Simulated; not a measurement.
# BeCo: do energies and stresses tell the same story?

Method: DFT PBE, scalar-relativistic, plane waves, PAW.

Plane waves to 420 eV, a k mesh through Γ of 16×16×16 on the computed 2-atom cell and Gaussian smearing (0.10 eV); collinear spin from starting moments 0 0.47 μB.

Relaxed cell: Pm-3m, a = 2.593 Å, b = 2.593 Å, c = 2.593 Å, α = 90.00°, β = 90.00°, γ = 90.00°, 2 atoms in the primitive cell. Whether it is the stable form of this composition wasn't checked.

Energies at zero smearing and pressures from the stress tensor, at volumes with shape and atoms relaxed:
```csv
V (Å³/atom),E − E(first) (meV/atom),P (GPa)
7.669,0.00,33.07
7.931,-45.32,22.78
8.192,-75.12,13.99
8.454,-91.65,6.47
8.715,-96.79,0.02
8.977,-92.17,-5.50
9.238,-79.16,-10.24
9.587,-50.82,-15.50
```

Q: Check P = −dE/dV between neighbouring volumes, and get the bulk modulus from the pressures alone.

A: With 1 eV/Å³ = 160.2 GPa:
```json
{"middle V (Å³/atom)": "7.800", "−ΔE/ΔV (GPa)": "27.773", "mean P (GPa)": "27.921"}
{"middle V (Å³/atom)": "8.062", "−ΔE/ΔV (GPa)": "18.263", "mean P (GPa)": "18.382"}
{"middle V (Å³/atom)": "8.323", "−ΔE/ΔV (GPa)": "10.124", "mean P (GPa)": "10.227"}
{"middle V (Å³/atom)": "8.584", "−ΔE/ΔV (GPa)": "3.151", "mean P (GPa)": "3.245"}
{"middle V (Å³/atom)": "8.846", "−ΔE/ΔV (GPa)": "-2.832", "mean P (GPa)": "-2.740"}
{"middle V (Å³/atom)": "9.107", "−ΔE/ΔV (GPa)": "-7.970", "mean P (GPa)": "-7.869"}
{"middle V (Å³/atom)": "9.412", "−ΔE/ΔV (GPa)": "-13.026", "mean P (GPa)": "-12.867"}
```

The two differ by 0.16 GPa at most. The mean of two end pressures misses the average over a step by about ΔV² P″/12, up to 0.13 GPa here; with that taken off 0.06 GPa remains. The stress is the derivative of the free energy, not of the energy at zero smearing, and with free energies 0.01 GPa remains. Around V = 8.715 Å³/atom, the two neighbours give B = −V ΔP/ΔV = 8.715 × 11.97 / 0.523 = 199.5 GPa, against B0 = 198.9 GPa from the Birch–Murnaghan fit of the energies.

Only this magnetic start was tried.

Time and hardware: 8 of the runs behind this (inputs of 2 atoms) took 6.7 to 33 s of wall time each (median 7 s), on one thread of Arm Neoverse V1 or Arm Neoverse V2. Among them: PBE single point (6 runs), 6.7 to 7.3 s each; PBE cell relaxation, 33 s. Launch command: `dft run input.yaml --threads 1 --pin off --max-ram 2560MiB --backend cpu --events-out ev --progress --plain --runs-dir out`. Each time covers all that its run computed. The hosts were shared with other jobs. The program was a development build.
